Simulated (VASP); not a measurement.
# Optical spectrum of independent particles: which k mesh is enough?

VASP 6.6.1, optical spectrum of independent particles with PBE. Wanted: ε at zero frequency, electronic within 1 %; spectrum (imaginary part of ε) within 10 %.

For each material the setting was tightened step by step while the others stayed fixed. A value counts as enough if it and every tighter one keep the quantity within half of the tolerance of the tightest run.

In 8 of the 9 materials the spectrum (imaginary part of ε) asks for a tighter value than the ε at zero frequency, electronic, and in 1 both need the same.

| Material | ε at zero frequency, electronic: mesh (spacing, 1/Å) | Spectrum (imaginary part of ε): mesh (spacing, 1/Å) |
|---|---|---|
| PbS (Fm-3m) | 25 × 25 × 25 (0.07) | 25 × 25 × 25 (0.07) |
| WS₂ (P6_3/mmc) | 10 × 10 × 3 (0.23) | > 16 × 16 × 4 (< 0.14) |
| MoSe₂ (P6_3/mmc) | 12 × 12 × 3 (0.18) | 15 × 15 × 4 (0.15) |
| AlN (F-43m) | 8 × 8 × 8 (0.31) | > 21 × 21 × 21 (< 0.12) |
| MgSe (Fm-3m) | 11 × 11 × 11 (0.18) | > 22 × 22 × 22 (< 0.09) |
| BaZrO₃ (Pm-3m) | 6 × 6 × 6 (0.25) | > 13 × 13 × 13 (< 0.12) |
| MgO (Fm-3m) | 8 × 8 × 8 (0.32) | > 22 × 22 × 22 (< 0.12) |
| KBr (Fm-3m) | 4 × 4 × 4 (0.41) | 18 × 18 × 18 (0.09) |
| SiC (F-43m) | 14 × 14 × 14 (0.18) | > 21 × 21 × 21 (< 0.12) |

A ≤ means that even the loosest run tried was enough; a > means that the value before the tightest run was still off, so the need isn't settled.

The spacing is the largest over the three reciprocal axes, with the factor 2π.

Cost: 9 timed runs behind this (PBE relaxation; inputs of 2 to 6 atoms) took 3 to 22 min of wall time each (median 6.9 min), on 4 MPI ranks of various AMD EPYC and Intel Xeon processors. Launch command: `mpirun -np 4 vasp_std > vasp.out`. The hosts were shared with other jobs.
